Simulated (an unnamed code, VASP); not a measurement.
**One calculation of MgTe, two programs**

```
CELL_PARAMETERS angstrom
4.52000 0.00000 0.00000
-2.26000 3.91443 0.00000
0.00000 0.00000 7.33000
ATOMIC_POSITIONS crystal
Te 0.66667 0.33333 0.88500
Te 0.33333 0.66667 0.38500
Mg 0.66667 0.33333 0.50000
Mg 0.33333 0.66667 0.00000
```

Alike in both runs: task single point; functional LDA; k mesh 7 × 7 × 4; occupations gaussian, width 0.05 eV; no spin polarisation.

```csv
,VASP,unnamed code
version,VASP 6.6.1,unnamed code
potentials or method,"VASP PAW LDA potentials, release 64 (Te_GW, Mg_GW)",unnamed-code PAW
plane-wave cutoff (eV),550,420
valence electrons in the cell,16,52
```

The unnamed code gave:

```
gap on the k mesh at the Fermi level (eV)       : 2.32
least direct gap on the mesh (eV)               : 2.32
pressure (GPa)                                  : -0.1
largest component of the traceless stress (GPa) : 0.79
rms of the force components (eV/Å)              : 0.127
```

Q: What did VASP give for the same quantities?

A: gap on the k mesh at the Fermi level (eV): 2.34; least direct gap on the mesh (eV): 2.34; pressure (GPa): -0.1; largest component of the traceless stress (GPa): 0.80; rms of the force components (eV/Å): 0.128.

Atom by atom the forces differ by 0.001 eV/Å (rms over components). The two sets of potentials don't hold the same shells in valence.

Caveats: spin-orbit coupling is left out, which moves the levels of the heavy elements; odd divisions of the mesh miss points on the zone boundary, where band edges often lie, so the gap on the mesh can be too wide (unnamed code); the PAW data sets come from PBE, with cores solved anew for the run's functional, which leaves a small shift of forces and pressure (unnamed code). Expect the measured gap to be larger: semilocal functionals such as LDA lack the derivative discontinuity.

How long it took:

- unnamed code: 4 s of wall time on 2 threads of an Arm Neoverse V1, started by `dft run input.yaml --threads 2 --pin off --max-ram 5632MiB --backend cpu --events-out ev --progress --plain --runs-dir out`.

Each time is that of a single run on a shared host, so it is rough. A time includes anything else that the run computed. The unnamed code was a development build. These times show the scale of the cost.
